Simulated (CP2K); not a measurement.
## Mo2N under changes of volume

One of the cells (11.990 Å³/atom); the others are scaled copies at fixed shape and fractional positions:

```
Mo N
1.0
     5.27151    0.00000    0.00000
     4.48393    2.77185    0.00000
     4.48393    1.27403    2.46170
Mo N
2 1
Direct
  0.75711 0.75711 0.75711
  0.24289 0.24289 0.24289
  0.00000 0.00000 0.00000
```

The cell comes from a database or a generator and needn't be the stable form of this composition.

```yaml
Program: CP2K 2026.2
Functional: PBEsol
Potentials_or_basis: POTENTIAL_UZH Mo GTH-PBE-q14, N GTH-PBE-q5; TZVP-MOLOPT-PBE-GTH basis
Density_cutoff: 6123 eV
k_mesh: 11 × 11 × 11
Occupations: fermi-dirac, width 0.05 eV
Spin: no spin polarisation
```

```tsv
volume (Å³/atom)	energy over the lowest point (meV/atom)	pressure (GPa)	largest force (eV/Å)
11.271	33.52	19.6	0.218
11.510	10.77	11.1	0.089
11.750	0.01	3.5	0.027
11.990	0.00	-3.3	0.134
12.230	?	?	?
12.470	27.91	-14.8	0.319
12.709	53.90	-19.7	0.399
```

Problem. What does the run at 12.230 Å³/atom give?

Solution. Energy over the lowest point 9.64 meV/atom; pressure -9.4 GPa; largest force 0.230 eV/Å.

Worked out: A Birch-Murnaghan fit of order 3 (a polynomial in V^(-2/3)) to the other rows has its minimum at 11.87 Å³/atom with B0 = V·E''(V) = 337 GPa and B' = 4.4 at fixed shape and positions, which overstates the stiffness. It gives 9.63 meV/atom at 12.230 Å³/atom, against the run's 9.64, and -dE/dV = -9.4 GPa, against -9.4.

Energies are extrapolated to zero smearing.

Caveats: the potentials were made for another functional, which shifts forces and pressure; the basis of atomic orbitals isn't converged, which shifts pressures, moduli and gaps.

Run times: 7 timed runs behind this (PBEsol single point; inputs of 3 atoms) took 3.9 to 6 min of wall time each (median 5 min), on one thread of Arm Neoverse V2. Launch command: `OMP_NUM_THREADS=1 cp2k.psmp -i mo2n_eos.inp -o mo2n_eos.out`. The hosts were shared with other jobs.
